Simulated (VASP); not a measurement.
Crystal: SnS.

```
Sn S
1.0
     2.07400   -5.74000    0.00000
     2.07400    5.74000    0.00000
     0.00000    0.00000    4.17700
Sn S
2 2
Cartesian
  2.0740 -4.3624 1.0442
  2.0740 4.3624 3.1327
  2.0740 -1.7335 1.0442
  2.0740 1.7335 3.1327
```

Measurements of this composition are mostly on another form, of space group No. 62.

| Property | Result |
| --- | --- |
| Program | VASP 6.6.1 |
| Task | relaxation of cell and atoms |
| Functional | PBEsol |
| Potentials or basis | VASP PAW PBE potentials, release 64 (Sn_d, S) |
| Cutoff | 600 eV |
| k mesh | 10 × 10 × 8 |
| Occupations | gaussian, width 0.02 eV |
| Spin | no spin polarisation |

At the start: pressure -4.3 GPa; volume 24.86 Å³/atom.

Where does the relaxation end?

Over 16 steps the energy falls by 30.6 meV/atom and the volume is 23.07 Å³/atom (-7.2 %); space group Cmcm (No. 63, to 0.05 Å).

Step by step:
| step | energy change (eV) | largest force (eV/Å) | pressure (GPa) | volume (Å³) |
| --- | --- | --- | --- | --- |
| 1 | 0.0000 | 0.4848 | -4.29 | 99.45 |
| 2 | -0.0984 | 0.3392 | 1.91 | 90.18 |
| 3 | -0.1121 | 0.2145 | 0.09 | 92.42 |
| 4 | -0.1190 | 0.0572 | 0.06 | 92.14 |
| 5 | -0.1190 | 0.0592 | 0.06 | 92.12 |
| 6 | -0.1197 | 0.0536 | 0.02 | 92.21 |
| 7 | -0.1211 | 0.0376 | -0.11 | 92.49 |
| 8 | -0.1208 | 0.0113 | -0.38 | 93.05 |
| 9 | -0.1215 | 0.0253 | -0.25 | 92.73 |
| 10 | -0.1219 | 0.0277 | 0.01 | 92.42 |
| 11 | -0.1219 | 0.0283 | 0.02 | 92.41 |
| 12 | -0.1220 | 0.0201 | 0.02 | 92.38 |
| 13 | -0.1221 | 0.0057 | 0.02 | 92.31 |
| 14 | -0.1222 | 0.0048 | -0.01 | 92.33 |
| 15 | -0.1222 | 0.0047 | -0.02 | 92.34 |
| 16 | -0.1222 | 0.0045 | 0.00 | 92.28 |

Final structure:
```
Sn S
1.0
     2.02018   -5.65166    0.00000
     2.02018    5.65166    0.00000
     0.00000    0.00000    4.04140
Sn S
2 2
Direct
  0.87662 0.12338 0.25000
  0.12338 0.87662 0.75000
  0.64770 0.35230 0.25000
  0.35230 0.64770 0.75000
```

Caveat: the PAW data sets were made with another functional, which shifts forces and pressure a little.

Time and hardware: the PBEsol cell relaxation behind this (4 atoms in its input) took 47 min of wall time on one MPI rank of Intel Xeon 6975P-C (Granite Rapids). Command: `mpirun -np 1 vasp_std > vasp.out`. The host was shared with other jobs, which can slow a run.
